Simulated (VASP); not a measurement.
## Mn3AgN in VASP: the effect of functional

Mn3AgN:

```
Ag Mn N
1.0
     4.01950    0.00000    0.00000
     0.00000    4.01950    0.00000
     0.00000    0.00000    4.01950
Ag Mn N
1 3 1
Cartesian
  0.0000 0.0000 0.0000
  2.0097 2.0097 0.0000
  2.0097 0.0000 2.0097
  0.0000 2.0097 2.0097
  2.0097 2.0097 2.0097
```

Alike in all runs:

| Quantity | Value |
| --- | --- |
| Program | VASP 6.6.1 |
| Task | band structure |
| Cutoff | 520 eV |
| k mesh | 5 × 5 × 5 |
| Occupations | fermi-dirac, width 0.05 eV |
| Spin | collinear spin, ferromagnetic start |
| Starting moments | [0.0, 4.0, 4.0, 4.0, 0.0] μB |

```csv
functional,potentials or basis,moment (μB)
LDA,"VASP PAW LDA potentials, release 64 (Ag, Mn_pv, N)",?
PBE,"VASP PAW PBE potentials, release 64 (Ag, Mn_pv, N)",9.91
PBEsol,"VASP PAW PBE potentials, release 64 (Ag, Mn_pv, N)",9.78
RPBE,"VASP PAW PBE potentials, release 64 (Ag, Mn_pv, N)",10.06
revPBE,"VASP PAW PBE potentials, release 64 (Ag, Mn_pv, N)",10.03
BLYP,"VASP PAW PBE potentials, release 64 (Ag, Mn_pv, N)",9.64
AM05,"VASP PAW PBE potentials, release 64 (Ag, Mn_pv, N)",9.72
PW91,"VASP PAW PBE potentials, release 64 (Ag, Mn_pv, N)",9.57
r2SCAN,"VASP PAW PBE potentials, release 64 (Ag, Mn_pv, N)",10.92
SCAN,"VASP PAW PBE potentials, release 64 (Ag, Mn_pv, N)",10.88
TPSS,"VASP PAW PBE potentials, release 64 (Ag, Mn_pv, N)",10.18
TB-mBJ,"VASP PAW PBE potentials, release 64 (Ag, Mn_pv, N)",10.36
```

Task: What does the run with functional LDA give?

Result: Moment 9.13 μB.

Caveats: only a ferromagnetic start was run, and an antiferromagnetic order may lie lower in energy.

Cost: 12 timed runs behind this (inputs of 5 atoms) needed 1.9 to 7.9 min of wall time each (median 2.2 min), on one MPI rank of AMD EPYC 9R45 (Zen 5). Of these: PBEsol band structure, 1.9 min; PBE band structure, 1.9 min; revPBE band structure, 2 min; PW91 band structure, 2.6 min; r2SCAN band structure, 6.8 min; SCAN band structure, 7.9 min. Launch command: `mpirun -np 1 vasp_std > vasp.out`. Each time covers all that its run computed. The hosts were shared with other jobs.
